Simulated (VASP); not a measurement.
# AlAs: band gap, by functional

AlAs, F-43m (no. 216), 2 atoms in the cell.

| Functional | Gap, path and mesh (eV) | Direct gap, path and mesh (eV) | Gap on the mesh (eV) | c of the potential (pure number) | Time (s) |
|---|---|---|---|---|---|
| mBJ (c = 1.0) | 1.76 | 2.31 | 1.86 | 1.000 | 20 |
| mBJ (c = 1.1) | 1.97 | 2.66 | 2.07 | 1.100 | 20 |
| mBJ (c = 1.2) | 2.21 | 3.04 | 2.30 | 1.200 | 21 |
| mBJ (c = 1.3) | 2.47 | 3.44 | 2.56 | 1.300 | 20 |
| mBJ (c = 1.45) | 2.92 | 4.12 | 3.00 | 1.450 | 22 |
| mBJ (c = 1.6) | 3.47 | 4.88 | 3.53 | 1.600 | 24 |

## Input of the first row

INCAR.step1:
```
PREC = Accurate ; ENCUT = 520
EDIFF = 1E-5 ; ISMEAR = 0
SIGMA = 0.02 ; LREAL = F
LASPH = T ; GGA_COMPAT = F
ALGO = Normal ; NELM = 150
ISIF = 2 ; LWAVE = T
LCHARG = F ; GGA = PE
NBANDS = 11 ; KPAR = 2
```

INCAR.step2:
```
PREC = Accurate ; ENCUT = 520
EDIFF = 1E-6 ; ISMEAR = 0
SIGMA = 0.02 ; LREAL = F
LASPH = T ; GGA_COMPAT = F
ALGO = Normal ; NELM = 300
ISIF = 0 ; LWAVE = F
LCHARG = F ; ISTART = 1
METAGGA = MBJ ; CMBJ = 1.0
NBANDS = 11 ; LMIXTAU = T
KPAR = 2
```

KPOINTS:
```
k-points
0
Gamma
  7 7 7
```

KPOINTS_OPT:
```
path GXWKGLUWLK,UX
10
line-mode
reciprocal
 0.0000000000  0.0000000000  0.0000000000  G
 0.5000000000  0.0000000000  0.5000000000  X

 0.5000000000  0.0000000000  0.5000000000  X
 0.5000000000  0.2500000000  0.7500000000  W

 0.5000000000  0.2500000000  0.7500000000  W
 0.3750000000  0.3750000000  0.7500000000  K

 0.3750000000  0.3750000000  0.7500000000  K
 0.0000000000  0.0000000000  0.0000000000  G

 0.0000000000  0.0000000000  0.0000000000  G
 0.5000000000  0.5000000000  0.5000000000  L

 0.5000000000  0.5000000000  0.5000000000  L
 0.6250000000  0.2500000000  0.6250000000  U

 0.6250000000  0.2500000000  0.6250000000  U
 0.5000000000  0.2500000000  0.7500000000  W

 0.5000000000  0.2500000000  0.7500000000  W
 0.5000000000  0.5000000000  0.5000000000  L

 0.5000000000  0.5000000000  0.5000000000  L
 0.3750000000  0.3750000000  0.7500000000  K

 0.6250000000  0.2500000000  0.6250000000  U
 0.5000000000  0.0000000000  0.5000000000  X
```

POSCAR:
```
AlAs
1.0
    0.0000000000      2.8304000000      2.8304000000
    2.8304000000      0.0000000000      2.8304000000
    2.8304000000      2.8304000000      0.0000000000
As Al
1 1
Direct
    0.7500000000      0.7500000000      0.7500000000
    0.0000000000      0.0000000000      0.0000000000
```

Commands (each step's output is kept before the next begins):
```
cat potpaw_PBE.64/As/POTCAR potpaw_PBE.64/Al/POTCAR > POTCAR
cp INCAR.step1 INCAR
mpirun -np 2 vasp_std > vasp.out
cp INCAR.step2 INCAR
mpirun -np 2 vasp_std > vasp.out
```

Changes of the last row against the first:
```
(step 2)
- CMBJ = 1.0
+ CMBJ = 1.6
```

VASP 6.6.1 took 20 s on 2 cores (AMD EPYC 9R45 (Zen 5)), a shared host.
